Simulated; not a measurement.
# Equation of state of Be₂C

Space group Fm-3m (No. 225). a = 4.330 Å, b = 4.330 Å, c = 4.330 Å, α = 90.00°, β = 90.00°, γ = 90.00°
```json
{"atom": "Be", "site": "8c", "symmetry": "-43m", "x": "0.2500", "y": "0.7500", "z": "0.7500"}
{"atom": "C", "site": "4a", "symmetry": "m-3m", "x": "0.0000", "y": "0.0000", "z": "0.0000"}
```

The runs use the primitive cell with vectors (0.000, 2.165, 2.165), (2.165, 0.000, 2.165), (2.165, 2.165, 0.000) Å, to which the k mesh refers.

The geometry is COD entry 9009053, unchecked; take it as a test cell.

Levels of theory: DFT, LDA, all-electron LAPW, scalar-relativistic; DFT, LDA, PAW with the program's default frozen-core files, scalar-relativistic.

For LAPW: a Γ-centred 14×14×14 k mesh, Fermi–Dirac smearing of 0.08 eV, basis error target 0.5 meV/atom, no spin polarisation. PAW takes a cutoff of 420 eV at this cell (files made with PBE, cores remade for this functional). The runs share mesh, smearing and spin set-up. Plane-wave (PAW) pressures include the program's estimate of the Pulay term.

The cell above is scaled evenly, with fractional coordinates and shape held.

```json
{"V/V(cell)": "0.9400", "V (Å³/atom)": "6.359", "P, LAPW (GPa)": "4.09", "P, PAW (GPa)": "4.21", "gap on the k mesh, LAPW (eV)": "1.21"}
{"V/V(cell)": "0.9600", "V (Å³/atom)": "6.495", "P, LAPW (GPa)": "-0.60", "P, PAW (GPa)": "-0.48", "gap on the k mesh, LAPW (eV)": "1.20"}
{"V/V(cell)": "0.9800", "V (Å³/atom)": "6.630", "P, LAPW (GPa)": "-4.88", "P, PAW (GPa)": "-4.76", "gap on the k mesh, LAPW (eV)": "1.19"}
{"V/V(cell)": "0.9900", "V (Å³/atom)": "6.698", "P, LAPW (GPa)": "-6.87", "P, PAW (GPa)": "-6.75", "gap on the k mesh, LAPW (eV)": "1.19"}
{"V/V(cell)": "1.0000", "V (Å³/atom)": "6.765", "P, LAPW (GPa)": "-8.77", "P, PAW (GPa)": "-8.65", "gap on the k mesh, LAPW (eV)": "1.18"}
{"V/V(cell)": "1.0100", "V (Å³/atom)": "6.833", "P, LAPW (GPa)": "-10.59", "P, PAW (GPa)": "-10.47", "gap on the k mesh, LAPW (eV)": "1.18"}
{"V/V(cell)": "1.0200", "V (Å³/atom)": "6.901", "P, LAPW (GPa)": "-12.32", "P, PAW (GPa)": "-12.21", "gap on the k mesh, LAPW (eV)": "1.17"}
{"V/V(cell)": "1.0400", "V (Å³/atom)": "7.036", "P, LAPW (GPa)": "-15.55", "P, PAW (GPa)": "-15.44", "gap on the k mesh, LAPW (eV)": "1.16"}
{"V/V(cell)": "1.0600", "V (Å³/atom)": "7.171", "P, LAPW (GPa)": "-18.50", "P, PAW (GPa)": "-18.39", "gap on the k mesh, LAPW (eV)": "1.15"}
```

What do Birch–Murnaghan fits to the pressures give?

LAPW: V0 = 6.48 Å³/atom, B0 = 217 GPa, B0′ = 3.5; PAW: V0 = 6.48 Å³/atom, B0 = 217 GPa, B0′ = 3.5.

PAW's V0 lies 0.06 % from the all-electron value and its B0 -0.2 %. Symmetry fixes shape and coordinates here, so this is the relaxed modulus.

Cost: 18 timed runs behind this (inputs of 3 atoms) took 1.5 to 17 s of wall time each (median 6.7 s), on one thread of various Arm Neoverse and Intel Xeon processors. Launch command: `dft run input.yaml --threads 1 --pin off --max-ram 4096MiB --backend cpu --events-out ev --progress --plain --runs-dir out`. The hosts were shared, so the times are rough. The program was a development build.
